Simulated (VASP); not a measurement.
**CrAgS2: single point with LDA**

Crystal: CrAgS2.

```
Ag Cr S
1.0
     1.74870    1.00961    6.82700
    -1.74870    1.00961    6.82700
     0.00000   -2.01922    6.82700
Ag Cr S
1 1 2
Direct
  0.84400 0.84400 0.84400
  0.00000 0.00000 0.00000
  0.26590 0.26590 0.26590
  0.72870 0.72870 0.72870
```

```yaml
Program: VASP 6.6.1
Task: single point
Functional: LDA
Potentials_or_basis: VASP PAW LDA potentials, release 64 (Ag, Cr, S)
Cutoff: 500 eV
k_mesh: 9 × 9 × 9
Occupations: gaussian, width 0.02 eV
Spin: collinear spin, ferromagnetic start
Starting_moments: "[0.0, 3.0, 0.0, 0.0] μB"
```

```json
{
  "Pressure": "-7.1 GPa",
  "Largest force": "0.639 eV/Å",
  "Band gap on the k mesh": "0.38 eV, indirect (least direct gap 0.59 eV)",
  "Net moment": "3.00 μB per cell",
  "Site moments": "Ag +0.02; Cr +2.86; S -0.02, -0.06 μB",
  "Valence electrons inside the program's atomic spheres": "Ag 9.81; Cr 5.19; S 3.69, 3.70"
}
```

Forces on the atoms (eV/Å):
```
Ag   0.000  0.000  0.449
Cr   0.000  0.000 -0.081
S    0.000  0.000  0.270
S    0.000  0.000 -0.639
```

Stress tensor (GPa, compression positive):
```
-6.53  0.00  0.00
 0.00 -6.53  0.00
 0.00  0.00 -8.37
```

Levels at points of the mesh, in eV from the valence-band top:
Spin up:
| k point | band 14 | band 15 | band 16 | band 17 | band 18 | band 19 |
| --- | --- | --- | --- | --- | --- | --- |
| (0.00, 0.00, 0.00) | -1.07 | -0.23 | -0.23 | 1.88 | 2.12 | 2.12 |
Spin down:
| k point | band 11 | band 12 | band 13 | band 14 | band 15 | band 16 |
| --- | --- | --- | --- | --- | --- | --- |
| (0.00, 0.00, 0.00) | -1.42 | -0.18 | -0.18 | 0.77 | 1.01 | 1.01 |

Run time: 12 min on 1 thread of Intel(R) Xeon(R) Platinum 8488C (Sapphire Rapids), on a shared host, peak memory 0.46 GiB.

Caveat: an odd mesh through Γ misses points on the zone boundary, where band edges often lie; a cell with one magnetic atom can't hold antiferromagnetic order, which such compounds often take.
